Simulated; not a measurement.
SnO2: the effect of functional

SnO2:

```
CELL_PARAMETERS angstrom
1.58408 0.91457 4.70259
-1.58408 0.91457 4.70259
0.00000 -1.82914 4.70259
ATOMIC_POSITIONS crystal
Sn 0.50000 0.50000 0.50000
O 0.76283 0.76283 0.76283
O 0.23717 0.23717 0.23717
```

Measurements of this composition are mostly on another form, of space group No. 136.

The cell isn't the ideal one: volume scaled by 0.94.

Alike in all runs:

```yaml
Program: an electronic-structure code
Task: single point
Potentials_or_basis: all-electron LAPW, scalar-relativistic
Cutoff: 369 eV (chosen from the basis error)
Basis_error_allowed: 0.002 eV/atom
k_mesh: 10 × 10 × 10
Occupations: fermi-dirac, width 0.05 eV
Spin: no spin polarisation
```

```csv
functional,gap on the mesh (eV),pressure (GPa)
LDA,?,?
PBEsol,2.28,4.3
r2SCAN,2.90,2.6
```

Question: What does the run with functional LDA give?

Answer: gap on the mesh 2.19 eV; pressure -0.1 GPa.

Caveats: spin-orbit coupling is left out, which moves the levels of the heavy elements.

A k mesh can miss the band edges.

Runs at the PBE level aren't shown here.

Wall-clock times with 3 atoms in the input: LDA single point, 26 s; PBEsol single point, 29 s; r2SCAN single point, 32 s. They ran on 2 threads of Arm Neoverse V1. Each time covers all that its run computed. The hosts were shared, and the program was a development build.
